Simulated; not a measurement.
Wanted: the native input for a run.

```
Task                : band structure
Functional          : PBEsol
Potentials or basis : all-electron LAPW, scalar-relativistic
Cutoff              : 237 eV (chosen from the basis error)
Basis error allowed : 0.002 eV/atom
k mesh              : 8 × 8 × 8
Occupations         : fermi-dirac, width 0.05 eV
Spin                : no spin polarisation
```

NbPd2:

```xyz
3
Lattice="-1.4176 1.9723 4.2205 1.4176 -1.9723 4.2205 1.4176 1.9723 -4.2205" Properties=species:S:1:pos:R:3 pbc="T T T"
Pd    0.0000    0.0000    2.8144
Pd    0.0000    0.0000    5.6265
Nb    0.0000    0.0000    0.0000
```

The cell comes from a database or a generator and needn't be the stable form of this composition.

These files were run (other wordings do the same):

input.yaml

```yaml
crystal:
  lattice:
    - [-1.417614195, 1.972290155, 4.22046575]
    - [1.417614195, -1.972290155, 4.22046575]
    - [1.417614195, 1.972290155, -4.22046575]
  atoms:
    - { symbol: Pd, position: [0.33342373, 0.33342373, 0.0] }
    - { symbol: Pd, position: [0.66657627, 0.66657627, 0.0] }
    - { symbol: Nb, position: [0.0, 0.0, 0.0] }
kpoints:
  mp_grid: { grid: [8, 8, 8] }
  band_path:
    path:
      - [0.0, 0.0, 0.0]
      - [-0.2782056008, 0.2782056008, 0.2782056008]
      - [-0.4736095962, 0.4736095962, 0.0828016054]
      - [-0.5, 0.5, 0.0]
      - [-0.75, 0.25, 0.25]
      - [-0.5, 0.0, 0.5]
      - [-0.7217943992, -0.2782056008, 0.7217943992]
      - [-0.5, -0.5, 0.5]
    npoints: 6
scf:
  occupations: { method: fermi_dirac, width: 0.05 }
hamiltonian:
  xc: pbesol
  pseudopotentials: { kind: all_electron, lapw: { basis_error: 0.002 } }
output:
  forces: true
  stress: true
  eigenvalues: true
```

Potentials or basis: all-electron LAPW, scalar-relativistic.

Command:

```sh
$ dft run input.yaml --threads 2 --pin off --max-ram 8192MiB --backend cpu --events-out ev --progress --plain --runs-dir out
```

Results of the run:

- Pressure: -6.5 GPa
- Largest force: 0.045 eV/Å
- Band gap along the path: none (metal or under the smearing width)

Caveat: the k mesh is thin for a metal, which can move the energy by tens of meV per atom.

Run time: 27 s on 2 threads of Arm Neoverse V2, with other jobs on the host, peak memory 0.61 GiB.
